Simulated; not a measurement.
Several inputs for Cu2O with nitrogen replacing O

Cell: a supercell of Cu2O (cuprite type, Pn-3m) built from a COD entry (the entry's cell lengths or inner coordinates differ somewhat from later room-temperature determinations), with all atoms left at the host's positions.

```cif
data_Cu16NO7
_symmetry_space_group_name_H-M 'I-43m'
_symmetry_Int_Tables_number 217
_cell_length_a 8.5200
_cell_length_b 8.5200
_cell_length_c 8.5200
_cell_angle_alpha 90.000
_cell_angle_beta 90.000
_cell_angle_gamma 90.000
loop_
_atom_site_label
_atom_site_type_symbol
_atom_site_symmetry_multiplicity
_atom_site_Wyckoff_symbol
_atom_site_fract_x
_atom_site_fract_y
_atom_site_fract_z
Cu1 Cu 8 c 0.1250 0.1250 0.1250
Cu2 Cu 24 g 0.1250 0.1250 0.6250
N N 2 a 0.0000 0.0000 0.0000
O18 O 6 b 0.0000 0.0000 0.5000
O21 O 8 c 0.2500 0.2500 0.2500
```

One atom of each set is listed; the run and its k-mesh use a cell of 24 atoms with edges of 7.38, 7.38, 7.38 Å.

Reference run. The numbers come from a DFT calculation (PBE, plane waves and PAW, scalar-relativistic, 420 eV cutoff, Γ-centred 3×3×3 k-points, Fermi–Dirac smearing 0.01 eV, cell charge -1).

It gives V_zz (10²¹ V/m²) Cu1 -7.09 (η 0.00), O21 -1.29 (η 0.00), among others. Each of these runs changes the input as listed (caps on SCF iterations aside):

A. total_charge: -1 → 0
B. kpoints.mp_grid.grid: [3, 3, 3] → [4, 4, 4]; scf.n_extra_bands: not typed → 1

Question: How does each run end, and how far do the gradients move?

Answer: 

```json
{"run": "A", "Cu1 V_zz (η)": "-6.04 (0.00)", "O21 V_zz (η)": "-1.42 (0.00)", "largest change of a gradient tensor, all atoms": "1.05", "note": "converged; neutral cell; no gap left; odd number of electrons without spin polarisation"}
{"run": "B", "Cu1 V_zz (η)": "-7.08 (0.00)", "O21 V_zz (η)": "-1.30 (0.00)", "largest change of a gradient tensor, all atoms": "0.02", "note": "converged"}
```

Run A moves them most, on Cu1 (V_zz from -7.09 to -6.04); against its own size the tensor moves most on O18 among sites above 0.3 (by 0.55, V_zz from -0.77 to -0.22).

On the reference run: The defect repeats with the cell of 24 atoms, so it feels its images: sites between two images don't show the values beside a lone defect, and zeros or small values of η there can come from the images' arrangement. Cu carries a gradient in the pure host already, so the values there aren't the defect's effect alone. A uniform background compensates the cell's charge. Semilocal functionals underestimate gradients at Cu(I) with two or three neighbours, in Cu₂O by a fifth to nearly a half. With a gap of 0.5 eV on this mesh, small gradients can still move by 0.1 × 10²¹ V/m² or more as the k-mesh gets denser. The neighbours have not yet relaxed around the defect (largest force 0.81 eV/Å), so a real crystal will differ.

Time and hardware: 3 timed runs behind this (inputs of 24 atoms) took 40 to 83 s of wall time each, on one thread of Arm Neoverse V2. Launch command: `dft run input.yaml --threads 1 --pin off --max-ram 3072MiB --backend cpu --events-out ev --progress --plain --runs-dir out`. The machines were shared, and the program was a development build.
